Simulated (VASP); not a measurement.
# BN (F-43m) in VASP: further runs, part 2 of 2

VASP 6.6.1. Earlier steps stand in the parts before.

### 3 Single point, PBE

INCAR

```
SYSTEM = BN
  PREC = Accurate
  ENCUT = 520
  EDIFF = 1E-6
  ISMEAR = 0
  SIGMA = 0.01
  LREAL = Auto
  LASPH = .True.
  NELM = 100
  ALGO = Normal
  ISIF = 2
  LWAVE = .False.
  LCHARG = .False.
  GGA = PE
  NBANDS = 86
```

KPOINTS

```
Automatic mesh
0
Gamma
  2 2 2
  0.5 0.5 0.5
```

POSCAR

```
BN
1.0
    3.6246532644     -3.6246532644      3.6246532644
    3.6246532644      3.6246532644     -3.6246532644
   -3.6246532644      3.6246532644      3.6246532644
B N
16 16
Direct
    0.0000000000      0.5000000000      0.5000000000
    0.2500000000      0.2500000000      0.5000000000
    0.5000000000      0.0000000000      0.5000000000
    0.7500000000      0.5000000000      0.7500000000
    0.7500000000      0.7500000000      0.5000000000
    0.0000000000      0.2500000000      0.7500000000
    0.2500000000      0.0000000000      0.7500000000
    0.5000000000      0.5000000000      0.0000000000
    0.5000000000      0.7500000000      0.7500000000
    0.7500000000      0.2500000000      0.0000000000
    0.0000000000      0.0000000000      0.0000000000
    0.2500000000      0.5000000000      0.2500000000
    0.2500000000      0.7500000000      0.0000000000
    0.5000000000      0.2500000000      0.2500000000
    0.7500000000      0.0000000000      0.2500000000
    0.0000000000      0.7500000000      0.2500000000
    0.0000000000      0.5000000000      0.7500000000
    0.2500000000      0.2500000000      0.7500000000
    0.5000000000      0.0000000000      0.7500000000
    0.7500000000      0.5000000000      0.0000000000
    0.7500000000      0.7500000000      0.7500000000
    0.0000000000      0.2500000000      0.0000000000
    0.2500000000      0.0000000000      0.0000000000
    0.5000000000      0.5000000000      0.2500000000
    0.5000000000      0.7500000000      0.0000000000
    0.7500000000      0.2500000000      0.2500000000
    0.0000000000      0.0000000000      0.2500000000
    0.2500000000      0.5000000000      0.5000000000
    0.2500000000      0.7500000000      0.2500000000
    0.5000000000      0.2500000000      0.5000000000
    0.7500000000      0.0000000000      0.5000000000
    0.0000000000      0.7500000000      0.5000000000
```

Potentials or basis: VASP PAW PBE potentials, release 64 (B, N).

Started as:

```console
> cat potpaw_PBE.64/B/POTCAR potpaw_PBE.64/N/POTCAR > POTCAR
> mpirun -np 1 vasp_std > vasp.out
```

OUTCAR:

```text
SYSTEM = BN
   PREC = Accurate
   ENCUT = 520
   EDIFF = 1E-6
   ISMEAR = 0
   LREAL = Auto
   LASPH = .True.
   NELM = 100
   ISIF = 2
   GGA = PE

 ion  position               nearest neighbor table
   1  0.000  0.500  0.500-  17 1.57  26 1.57  28 1.57  32 1.57
   2  0.250  0.250  0.500-  18 1.57  27 1.57  28 1.57  30 1.57
   3  0.500  0.000  0.500-  19 1.57  29 1.57  30 1.57  31 1.57
   4  0.750  0.500  0.750-  17 1.57  20 1.57  21 1.57  30 1.57
   5  0.750  0.750  0.500-  21 1.57  24 1.57  31 1.57  32 1.57
   6  0.000  0.250  0.750-  17 1.57  18 1.57  22 1.57  31 1.57
[... 24 lines left out ...]
  31  0.750  0.000  0.500-   3 1.57   5 1.57   6 1.57  15 1.57
  32  0.000  0.750  0.500-   1 1.57   5 1.57   7 1.57  16 1.57

  LATTYP: Found a body centered cubic cell.
 ALAT       =     7.2493065288

  Lattice vectors:

 A1 = (   3.6246532644,  -3.6246532644,   3.6246532644)
 A2 = (   3.6246532644,   3.6246532644,  -3.6246532644)
 A3 = (  -3.6246532644,   3.6246532644,   3.6246532644)

Analysis of symmetry for initial positions (statically):
=====================================================================
 Subroutine PRICEL returns following result:

  LATTYP: Found a face centered cubic cell.
 ALAT       =     3.6246532644

  Lattice vectors:

 A1 = (   0.0000000000,   1.8123266322,  -1.8123266322)
 A2 = (  -1.8123266322,  -0.0000000000,  -1.8123266322)
 A3 = (  -1.8123266322,   1.8123266322,   0.0000000000)

  16 primitive cells build up your supercell.

 Routine SETGRP: Setting up the symmetry group for a
 body centered cubic supercell.

 Subroutine GETGRP returns: Found 24 space group operations
 (whereof 24 operations were pure point group operations)
 out of a pool of 48 trial point group operations.

The static configuration has the point symmetry T_d .

Analysis of symmetry for dynamics (positions and initial velocities):
=====================================================================
 Subroutine PRICEL returns following result:
[... 127 lines left out ...]
 non-spin polarized calculation
 Gauss-broadening in eV      SIGMA  =   0.01
  energy-cutoff  :      520.00
  volume of cell :      190.48
 maximum number of plane-waves:      5137
 NGX is ok and might be reduce to    48
   NGX = 23   NGY = 23   NGZ = 23

 number of electron     128.0000038 magnetization

 Free energy of the ion-electron system (eV)
  ---------------------------------------------------
  ext. energy  EPLUGINS =         0.00000000
  ---------------------------------------------------
  free energy    TOTEN  =      -279.22679299 eV

  energy without entropy =     -279.22679299  energy(sigma->0) =     -279.22679299

 E-fermi :   6.2925     XC(G=0): -12.7824

 val. band max:        6.2034120025   @ k =  -0.2500   0.2500   0.2500
 cond. band min:      12.4889092441   @ k =  -0.2500   0.2500   0.2500
 fundamental gap:      6.2854972416
 Fermi energy:         6.2924700591

 k-point     1 :       0.2500    0.2500    0.2500
  band No.  band energies     occupation
      1     -11.3665      2.00000
      2     -11.3665      2.00000
      3     -11.3665      2.00000
      4     -11.3665      2.00000
      5      -8.2155      2.00000
      6      -8.2155      2.00000
[... 68 lines left out ...]
     75      14.8218      0.00000
     76      14.8218      0.00000

 k-point     2 :      -0.2500    0.2500    0.2500
  band No.  band energies     occupation
      1     -12.3339      2.00000
      2     -10.4364      2.00000
      3     -10.4364      2.00000
      4     -10.4364      2.00000
      5     -10.4364      2.00000
      6      -8.9560      2.00000
[... 68 lines left out ...]
     75      16.6347      0.00000
     76      16.6347      0.00000
 [bands above 76 left out]

------------------------ aborting loop because EDIFF is reached ----------------------------------------

  FORCE on cell =-STRESS in cart. coord.  units (eV):
  Direction    XX          YY          ZZ          XY          YZ          ZX
  --------------------------------------------------------------------------------------
  -------------------------------------------------------------------------------------
  Total        0.3447309      0.3447309      0.3447309      0.0000000     -0.0000000      0.0000000
  in kB        2.8995557      2.8995557      2.8995557      0.0000000     -0.0000000      0.0000000
  external PRESSURE =       2.8995557 kB  Pullay stress =       0.0000000 kB

 VOLUME and BASIS-vectors are now :
 -----------------------------------------------------------------------------
  energy-cutoff  :      520.00
  volume of cell :      190.48
      direct lattice vectors                 reciprocal lattice vectors
     3.624653264 -3.624653264  3.624653264     0.137944229  0.000000000  0.137944229
     3.624653264  3.624653264 -3.624653264     0.137944229  0.137944229  0.000000000
    -3.624653264  3.624653264  3.624653264     0.000000000  0.137944229  0.137944229

 POSITION                                       TOTAL-FORCE (eV/Angst)
 -----------------------------------------------------------------------------------
      0.00000      3.62465      0.00000         0.000000      0.000000     -0.000000
      0.00000      1.81233      1.81233         0.000000      0.000000     -0.000000
      0.00000      0.00000      3.62465         0.000000     -0.000000     -0.000000
      1.81233      1.81233      3.62465         0.000000      0.000000     -0.000000
      3.62465      1.81233      1.81233         0.000000      0.000000     -0.000000
     -1.81233      3.62465      1.81233         0.000000     -0.000000     -0.000000
[... 24 lines left out ...]
      0.90616     -0.90616      4.53082        -0.000000      0.000000      0.000000
      0.90616      4.53082     -0.90616        -0.000000      0.000000      0.000000
 -----------------------------------------------------------------------------------
    total drift:                                0.000017      0.000017      0.000017

  FREE ENERGIE OF THE ION-ELECTRON SYSTEM (eV)
  ---------------------------------------------------
  free  energy   TOTEN  =      -279.2267929887 eV

  energy  without entropy=     -279.2267929887  energy(sigma->0) =     -279.22679299
```

It took 2.9 min on 1 thread of AMD EPYC 7R13 (Zen 3), shared host; peak memory 0.3 GiB.

Results:

- Free energy: -279.2268 eV
- Pressure: 0.3 GPa
- Band gap on the k mesh: 6.29 eV

Levels at points of the mesh, in eV from the valence-band top:
```csv
k point,band 61,band 62,band 63,band 64,band 65,band 66,band 67,band 68
"(0.25, 0.25, 0.25)",-0.02,-0.02,-0.02,-0.02,8.62,8.62,8.62,8.62
```

Caveat: the k points lie up to 0.61 Å⁻¹ apart. A k mesh can miss the band edges.

### 4 Against experiment

Step 2. A measured gap of BN is 6.4 eV (indirect; 300 K; a printed reference work, monograph); the calculated 4.45 eV misses it by -1.95 eV. The value is that of PBE on a finite k mesh, which can miss the band edges, without temperature or zero-point motion. Semilocal functionals fall short of measured gaps as a rule.
